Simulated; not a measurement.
**Sr4Al6WO16: ⁸⁷Sr nuclear quadrupole resonance**

Cell: a COD entry, its atoms then relaxed with PBE in this cell.

Space group I-43m (No. 217); a = 9.4200 Å.

```csv
site,Wyckoff,site symmetry,x,y,z
Sr,8c,.3m,0.2423,0.2423,0.2423
Al,12d,-4..,0.2500,0.5000,0.0000
W,2a,-43m,0.0000,0.0000,0.0000
O12,24g,..m,0.1607,0.4918,0.1607
O24,8c,.3m,0.3908,0.3908,0.3908
```

One atom of each set is listed; the run and its k-mesh use a cell of 27 atoms with edges of 8.16, 8.16, 8.16 Å.

Level of theory: DFT, PBE, plane waves and PAW, scalar-relativistic, 420 eV cutoff, Γ-centred 4×4×4 k-points, Fermi–Dirac smearing 0.02 eV.

⁸⁷Sr: I = 9/2, Q = 305.0 mb (year-2017 value). Static lattice, zero field.

Task: The simulated lines lie at 2.76, 5.52, 8.28, 11.0 MHz. What are |C_Q|, η and |V_zz| at Sr?

Result: For I = 9/2 and η = 0 the lines are |C_Q|/24 times 1, 2, 3 and 4; η shifts the lowest up most. Here |C_Q| = 66.2 MHz, η = 0.00 and |V_zz| = 8.98 × 10²¹ V/m². The calculation gives V_zz positive; the lines don't show the sign. The site has 7 O at 2.42–2.69 Å.

An axis of threefold or higher order runs through Sr, so V_zz lies along it and η is zero.

At this cell the PBE pressure is 6 GPa, so with PBE the cell would grow if it were relaxed. Without spin–orbit coupling (the program notes it for Sr) the gradients can shift by some per cent, and by up to a factor of two, as the program warns. The database positions were far from equilibrium, so the relaxed structure may not be the compound's real one.

The relaxation (7 steps) took 2.4 min of wall time (2.4 min of CPU time) and 1 GiB at its peak, on 1 thread of Intel Xeon Platinum 8488C (Sapphire Rapids) (x86_64; 16 cores open to the job, memory cap 3.0 GiB, no GPU), a shared host with a load of 0.1 a core.
